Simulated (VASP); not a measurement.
In2Au:

```
CELL_PARAMETERS angstrom
0.00000 3.25100 3.25100
3.25100 0.00000 3.25100
3.25100 3.25100 0.00000
ATOMIC_POSITIONS crystal
Au 0.00000 0.00000 0.00000
In 0.75000 0.75000 0.75000
In 0.25000 0.25000 0.25000
```

| Property | Result |
| --- | --- |
| Program | VASP 6.6.1 |
| Task | relaxation of cell and atoms |
| Functional | PBE |
| Potentials or basis | VASP PAW PBE potentials, release 54 (Au, In) |
| Cutoff | 580 eV |
| k mesh | 7 × 7 × 7 |
| Occupations | fermi-dirac, width 0.05 eV |
| Spin | no spin polarisation |

At the start: pressure 5.9 GPa; volume 22.91 Å³/atom.

Where does the relaxation end?

Over 3 steps the energy falls by 36.9 meV/atom and the volume is 25.06 Å³/atom (+9.4 %); space group Fm-3m (No. 225, to 0.05 Å).

The path:
| step | energy change (eV) | largest force (eV/Å) | pressure (GPa) | volume (Å³) |
| --- | --- | --- | --- | --- |
| 1 | 0.0000 | 0.0000 | 5.88 | 68.72 |
| 2 | -0.0999 | 0.0000 | -1.53 | 77.42 |
| 3 | -0.1108 | 0.0000 | 0.01 | 75.17 |

Final structure:
```cif
data_structure
_symmetry_space_group_name_H-M 'P 1'
_symmetry_Int_Tables_number 1
_cell_length_a 4.7373
_cell_length_b 4.7373
_cell_length_c 4.7373
_cell_angle_alpha 60.000
_cell_angle_beta 60.000
_cell_angle_gamma 60.000
_cell_volume 75.17
loop_
_atom_site_label
_atom_site_type_symbol
_atom_site_fract_x
_atom_site_fract_y
_atom_site_fract_z
_atom_site_occupancy
Au1 Au 0.00000 0.00000 0.00000 1
In1 In 0.75000 0.75000 0.75000 1
In2 In 0.25000 0.25000 0.25000 1
```

Time and hardware: the PBE cell relaxation behind this (3 atoms in its input) took 59 s on one MPI rank of Intel Xeon Platinum 8259CL (Skylake/Cascade Lake). The command was `mpirun -np 1 vasp_std > vasp.out`. The host was shared with other jobs, which can slow a run.
